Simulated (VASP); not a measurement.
Set up this calculation in VASP 6.6.1, as the native input.

| Quantity | Value |
| --- | --- |
| Task | single point |
| Functional | PBE |
| Potentials or basis | VASP PAW PBE potentials, release 64 (Rb_sv, H) |
| Cutoff | 520 eV |
| k mesh | 4 × 4 × 4 |
| Occupations | gaussian, width 0.05 eV |
| Spin | no spin polarisation |
| Dipole correction | no |
| Further INCAR settings | LREAL = Auto; ALGO = Fast; EDIFF = 1e-06; NBANDS = 52 |

The structure of Rb8H7 (a cell with a defect) lies in POSCAR:

```
Rb8H7
1.0
    0.0000000000      6.0443758296      6.0443758296
    6.0443758296      0.0000000000      6.0443758296
    6.0443758296      6.0443758296      0.0000000000
Rb H
8 7
Direct
   -0.0456337585      0.5456337585      0.5000000000
   -0.0198477293      0.5198477293      0.0000000000
    0.0152288696      0.0152288696      0.4998300249
    0.0152288696      0.0152288696     -0.0302877641
    0.4847711304      0.4847711304      0.5001699751
    0.4847711304      0.4847711304      0.0302877641
    0.5456337585     -0.0456337585      0.5000000000
    0.5198477293     -0.0198477293      0.0000000000
    0.2500000000      0.2500000000      0.5000000000
    0.2423050774      0.7604771613      0.2486088806
    0.2576949226      0.7395228387      0.7513911194
    0.7604771613      0.2423050774      0.2486088806
    0.7395228387      0.2576949226      0.7513911194
    0.7500000000      0.7500000000      0.2371111634
    0.7500000000      0.7500000000      0.7628888366
```

The cell isn't the ideal one: atom 9 (H) set half-way to the vacancy, atoms relaxed in the symmetry of that start.

The input as run:

INCAR

```
  PREC = Accurate
  ENCUT = 520
  EDIFF = 1E-6
  ISMEAR = 0
  SIGMA = 0.05
  LREAL = Auto
  LASPH = True
  NELM = 100
  ALGO = Fast
  ISIF = 2
  LWAVE = False
  LCHARG = False
  GGA = PE
  NBANDS = 52
```

KPOINTS

```
regular mesh
0
Gamma
  4 4 4
```

Potentials or basis: VASP PAW PBE potentials, release 64 (Rb_sv, H).

The run is started by

```sh
$ cat potpaw_PBE.64/Rb_sv/POTCAR potpaw_PBE.64/H/POTCAR > POTCAR
$ mpirun -np 1 vasp_std > vasp.out
```

Results of the run:

| Quantity | Value |
| --- | --- |
| Pressure | 0.8 GPa |
| Largest force | 0.004 eV/Å |
| Band gap on the k mesh | none (metal or under the smearing width) |

Wall time 18 min on 1 thread of Intel(R) Xeon(R) Platinum 8488C (Sapphire Rapids), on a shared host, peak memory 0.7 GiB.
